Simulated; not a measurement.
# CuF2: equation of state with LDA

CuF2:

```xyz
3
Lattice="3.7470 0.0000 0.0000 0.0000 3.7470 0.0000 0.0000 0.0000 3.6073" Properties=species:S:1:pos:R:3 pbc="T T T"
Cu    0.0000    0.0000    0.0000
F     0.0000    1.8735    0.0000
F     1.8735    0.0000    0.0000
```

The cell comes from a database or a generator and needn't be the stable form of this composition.

* Program: an electronic-structure code
* Task: equation of state
* Functional: LDA
* Potentials or basis: built-in PAW
* Cutoff: 420 eV
* Density cutoff: 1680 eV
* k mesh: 7 × 7 × 7
* Occupations: fermi-dirac, width 0.05 eV
* Spin: no spin polarisation

```yaml
Equilibrium_volume: "15.35 Å³/atom (rough: see the caveat)"
Bulk_modulus_at_fixed_shape_and_positions: 89 GPa (rough)
```

Energy against volume, from the lowest point:
| volume (Å³/atom) | energy (meV/atom) |
| --- | --- |
| 15.869 | 0.00 |
| 16.207 | 7.48 |
| 16.545 | 17.95 |
| 16.882 | 31.15 |
| 17.220 | 46.72 |
| 17.558 | 64.41 |
| 17.895 | 83.94 |

All runs of the series together: 11 s on 2 threads of AMD EPYC 7R43 64-Core Processor (Zen 3), on a shared host.

Caveat: the minimum lies near or beyond the end of the volumes run; the cell was scaled at fixed shape and fractional positions, which overstates the stiffness of a crystal with free parameters, most of all of layers and chains; the run has no spin polarisation.
